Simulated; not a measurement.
The cell of SiS2 is invented: random cell by space group and Wyckoff sites (P6_3/mmc, No. 194). Its size is a rough estimate.

```
Si S
1.0
     4.66074    0.00000    0.00000
    -2.33037    4.03632    0.00000
     0.00000    0.00000    7.59343
Si S
2 4
Direct
  0.33333 0.66667 0.25000
  0.66667 0.33333 0.75000
  0.33333 0.66667 0.56115
  0.33333 0.66667 0.93885
  0.66667 0.33333 0.43885
  0.66667 0.33333 0.06115
```

Computed with DFT PBE, scalar-relativistic, plane waves, PAW. Cutoff 420 eV, Gaussian smearing, Γ-centred meshes. Cell and atoms relax first on a coarse mesh and then on a converged one. In between, the cell is made exact in the group found at 0.06 Å. The steps can't lower the symmetry of their start. No spin polarisation.

A guess keeps its type if space group and coordination stay and the shape of the cell changes little (axis ratios within about 15 %, angles within 6°); the volume may change.

Q: Will the relaxed cell still be of the starting type?

A: It doesn't keep its type. The symmetry stays P6_3/mmc (No. 194). The volume per atom grows by 11.1 %, from 23.8 to 26.4 Å³. The shortest distance goes from 2.36 Å (Si–S) to 2.10 Å (S–S). The ratio c/a of the conventional cell changes by a factor of 1.58. Counting neighbours within 15 % of an atom's shortest distance, the start has S 1, Si 2 and the end S 1, Si 6. In detail, at the end Si is surrounded by 6 S at 2.61 Å; S is surrounded by 1 S at 2.10 Å and 3 Si at 2.61 Å.

```cif
data_structure
_symmetry_space_group_name_H-M 'P6_3/mmc'
_symmetry_Int_Tables_number 194
_cell_length_a 4.1431
_cell_length_b 4.1431
_cell_length_c 10.6747
_cell_angle_alpha 90.000
_cell_angle_beta 90.000
_cell_angle_gamma 120.000
_cell_volume 158.68
loop_
_atom_site_label
_atom_site_type_symbol
_atom_site_symmetry_multiplicity
_atom_site_Wyckoff_symbol
_atom_site_fract_x
_atom_site_fract_y
_atom_site_fract_z
_atom_site_occupancy
Si1 Si 2 c 0.33333 0.66667 0.25000 1
S1 S 4 f 0.33333 0.66667 0.65163 1
```

The last run used a 12×12×4 mesh (in the run's order of axes) for its 6-atom cell and Gaussian smearing of 0.02 eV. No dispersion correction is applied, so the spacing and binding between layers, chains or molecules are poorly described. A structure relaxed within its symmetry needn't be a true minimum. Another cell of SiS2 relaxed alike, in Ibam (a cell as deposited in COD), lies 0.98 eV/atom lower, so this cell isn't the stable form at this level.

Wall time of the runs with 6 atoms in the input, where recorded: PBE single point, 3.3 s; PBE cell relaxation (3 runs), 61 to 77 s each. They ran on one thread of Arm Neoverse V1. Launch command: `dft run input.yaml --threads 1 --pin off --max-ram 2560MiB --backend cpu --events-out ev --progress --plain --runs-dir out`. This isn't a like-for-like benchmark. The hosts were shared, so the times are rough. The program was a development build.
